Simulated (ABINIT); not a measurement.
Wanted: an ASE script for an ABINIT 10.8.3 (patched build) run.

```yaml
Task: single point
Functional: PBE
Potentials_or_basis: JTH PAW PBE v2.0
Cutoff: 435 eV
k_mesh: 9 × 9 × 8
Occupations: fermi-dirac, width 0.05 eV
Spin: no spin polarisation
Fine-grid_cutoff: 870.764 eV
Exchange_and_correlation_inside_the_PAW_spheres: full angular mesh (pawxcdev 0, this build's default; the released program takes 1)
```

The structure of TiRh lies in TiRh.xyz:

```xyz
2
Lattice="2.9880000000 0.0000000000 0.0000000000 0.0000000000 2.9880000000 0.0000000000 0.0000000000 0.0000000000 3.3500000000" Properties=species:S:1:pos:R:3 pbc="T T T"
Rh     0.0000000000      0.0000000000      0.0000000000
Ti     1.4940000000      1.4940000000      1.6750000000
```

The input as run:

run.py

```python
import json, os
import numpy as np
from ase.units import GPa
from ase.calculators.abinit import Abinit, AbinitProfile
from ase.io import read

atoms = read('TiRh.xyz')

profile = AbinitProfile(command='abinit', pp_paths=[os.path.abspath('pseudos')])
params = dict(
    pps='pawxml', xc='PBE',
    ecut=435.3822,
    pawecutdg=870.7644,
    kptopt=1,
    ngkpt=[9, 9, 8],
    nshiftk=1,
    shiftk=[0.0, 0.0, 0.0],
    ixc=11,
    nband=19,
    occopt=3,
    tsmear=0.05,
    nstep=100,
    tolvrs=1e-09,
    prtwf=0,
    prtden=0,
)

atoms.calc = Abinit(profile=profile, directory='run', **params)
energy = atoms.get_potential_energy()
forces = atoms.get_forces()
stress = atoms.get_stress()
print(f'energy {energy:.6f} eV')
print('forces (eV/A)')
print(np.round(forces, 5))
print('stress (GPa, Voigt, tension positive)', np.round(stress / GPa, 4))
json.dump(dict(energy=energy, forces=forces.tolist(), stress=stress.tolist(), cell=atoms.cell.tolist(), frac=atoms.get_scaled_positions(wrap=False).tolist()), open('results.json', 'w'))
```

Potentials or basis: JTH PAW PBE v2.0.

Launch:

```bash
$ python run.py
```

It gave:

* Pressure: 0.6 GPa
* Band gap on the k mesh: none (metal or under the smearing width)
* Valence electrons inside the program's atomic spheres: Rh 14.94; Ti 10.16

Run time: 56 s on 1 thread of Arm Neoverse V1 (shared host), peak memory 0.11 GiB.
